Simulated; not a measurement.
**One structure, 3 elements: VRu, NbRu, TaRu**

Plane-wave DFT with scalar-relativistic PAW potentials, cutoff 500 eV, Γ-centred meshes chosen by cell and gap, Gaussian smearing with energies taken to zero width. Every cell was relaxed (cell and atoms) in a run of its own, within the symmetry of its start. Functional: r2SCAN.

All members share space group Pm-3m and the same sites; only the element on one set of sites changes (V, Nb, Ta). Members needn't be the stable form of their composition. Energies over the elements, where given, are against the elements' standard states in the same functional (H₂, N₂, O₂ and halogens uncorrected, Hg as a solid). The first member:

Space group Pm-3m (No. 221). a = 2.996 Å, b = 2.996 Å, c = 2.996 Å, α = 90.00°, β = 90.00°, γ = 90.00°
```csv
atom,site,symmetry,x,y,z
V,1b,m-3m,0.5000,0.5000,0.5000
Ru,1a,m-3m,0.0000,0.0000,0.0000
```

How do size, gap and binding change down the group?

```tsv
compound	V (Å³/atom)	a (Å)	energy over elements (eV/atom)	largest moment (μB)
VRu	13.45	2.996	-0.311	0.93
NbRu	15.76	3.159	-0.201	no spin
TaRu	15.69	3.154	-0.313	no spin
```

Over the series the volume has no steady trend down the group (least for V); all are metallic on the mesh; binding against the elements is strongest for Ta, level with V within the noise of separate runs. Ta is no larger than Nb here (15.69 against 15.76 Å³/atom), as one expects from the lanthanide contraction and relativistic shrinking of 6s.

The state reached may not be the lowest one. Spin-orbit coupling is left out, which matters for the bands of heavy elements. Magnetic cells started from one order each; another order can shift an energy by tens of meV per atom.

Time and hardware: 7 timed runs behind this needed 6 s to 1.7 min of wall time each (median 16 s), on 1 to 4 threads of Arm Neoverse V1 or Arm Neoverse V2 (where recorded). Launch command of the longest: `dft run input.yaml --threads 1 --pin off --max-ram 2560MiB --backend cpu --events-out ev --progress --plain --runs-dir out`. Some hosts were shared with other jobs. The program was a development build.
